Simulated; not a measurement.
# A series in volume scale on NbN

Results calculated with an electronic-structure code, not measured. Periodic Kohn-Sham DFT of a crystal at fixed atoms, scaled to volume_scale times the given cell; pressure positive in compression, energy less spherical unpolarised free atoms, largest_vzz the field gradient of largest size among the nuclei.

The cell before it is scaled or strained (space group P6_3/mmc, No. 194):
```
NbN
1.0
      2.9670     0.0000     0.0000
     -1.4835     2.5695     0.0000
      0.0000     0.0000     5.5380
Nb N
2 2
Direct
  0.33333 0.66667 0.25000
  0.66667 0.33333 0.75000
  0.00000 0.00000 0.00000
  0.00000 0.00000 0.50000
```

Settings of every row: method all-electron LAPW; functional PBEsol; relativity scalar; k mesh 14x14x7; filling fermi-dirac; smearing width 0.05 eV; basis error target 0.5 meV/atom; nucleus gaussian.

Atom start moment: 0 on all atoms.

| row | volume scale | V (Å³/atom) | energy less free atoms (eV/atom) | pressure (GPa) |
| --- | --- | --- | --- | --- |
| 1 | 0.94 | 9.922 | -11.048 | 19.297 |
| 2 | 0.96 | 10.133 | ? | ? |
| 3 | 0.98 | 10.344 | -11.0768 | 3.134 |
| 4 | 0.99 | 10.449 | -11.0777 | -0.391 |
| 5 | 1 | 10.555 | -11.0763 | -3.73 |
| 6 | 1.01 | 10.661 | -11.0728 | -6.894 |
| 7 | 1.02 | 10.766 | -11.0673 | -9.891 |
| 8 | 1.04 | 10.977 | -11.0506 | -15.419 |
| 9 | 1.06 | 11.188 | -11.0269 | -20.377 |

Question: what energy less free atoms and pressure should row 2 give?

Worked fit of energy less free atoms. Take u = (V_r/V)^(2/3) − 1 with V_r = 10.608 Å³ an atom, which is twice the finite (Eulerian) strain; such expansions in the strain, on which the Birch-Murnaghan equation of state is built, carry the rest volume and the bulk modulus. The shown rows have u = 0.04558, 0.01694, 0.01012, 0.00334, -0.00332, -0.00981, -0.02254, -0.03487. Least squares give energy less free atoms = −11.07483 − 0.5289 × u + 24.363 × u² + 3.4 × u³ eV/atom; a parabola predicts inner rows, each left out in turn, worse (root mean square 5.8e-05 against 2.8e-05 eV/atom). All shown rows lie on it to the printed digit. Its lowest point lies at u = 0.0108, or V = 10.44 Å³ an atom, and the curvature there gives the bulk modulus at fixed shape and fractions, B = (4/9)(1 + u)² E″(u)/V = 341 GPa. Letting shape and atoms relax would as a rule lower it, by much in layered, chain or molecular crystals. The withheld row has u = 0.03101, so the fit gives −11.07483 − 0.5289 × (0.03101) + 24.363 × (0.03101)² + 3.4 × (0.03101)³ = -11.0677 eV/atom.

The calculation gave -11.0677 eV/atom. The fit meets it to the printed digit.

Worked fit of pressure. Take u = (V_r/V)^(2/3) − 1 with V_r = 10.608 Å³ an atom, which is twice the finite (Eulerian) strain; such expansions in the strain, on which the Birch-Murnaghan equation of state is built, carry the rest volume and the bulk modulus. The shown rows have u = 0.04558, 0.01694, 0.01012, 0.00334, -0.00332, -0.00981, -0.02254, -0.03487. Least squares give pressure = −5.3391 + 476.682 × u + 1344.2 × u² + 1228 × u³ GPa; a parabola predicts inner rows, each left out in turn, worse (root mean square 0.022 against 0.013 GPa). The rows lie off it by 0.000, 0.006, -0.015, 0.002, 0.013, -0.004, -0.004, 0.002 (root mean square 0.0077 GPa). The pressure vanishes at u = 0.0109, or V = 10.44 Å³ an atom, and there the bulk modulus at fixed shape and fractions is B = −V dP/dV = (2/3)(1 + u) dP/du = 341 GPa. Letting shape and atoms relax would as a rule lower it, by much in layered, chain or molecular crystals. The withheld row has u = 0.03101, so the fit gives −5.3391 + 476.682 × (0.03101) + 1344.2 × (0.03101)² + 1228 × (0.03101)³ = 10.772 GPa.

The calculation gave 10.779 GPa. The fit lies 0.007 GPa (0.018 % of the column's range) below it; its largest miss of a shown row is 0.015 GPa.

Timing: 9 timed runs behind this (inputs of 4 atoms) needed 25 to 35 s of wall time each (median 28 s), on one thread of AMD EPYC 9R45 (Zen 5). Launch command: `dft run input.yaml --threads 1 --pin off --max-ram 6144MiB --backend cpu --events-out ev --progress --plain --runs-dir out`. The hosts were shared with other jobs. The program was a development build.
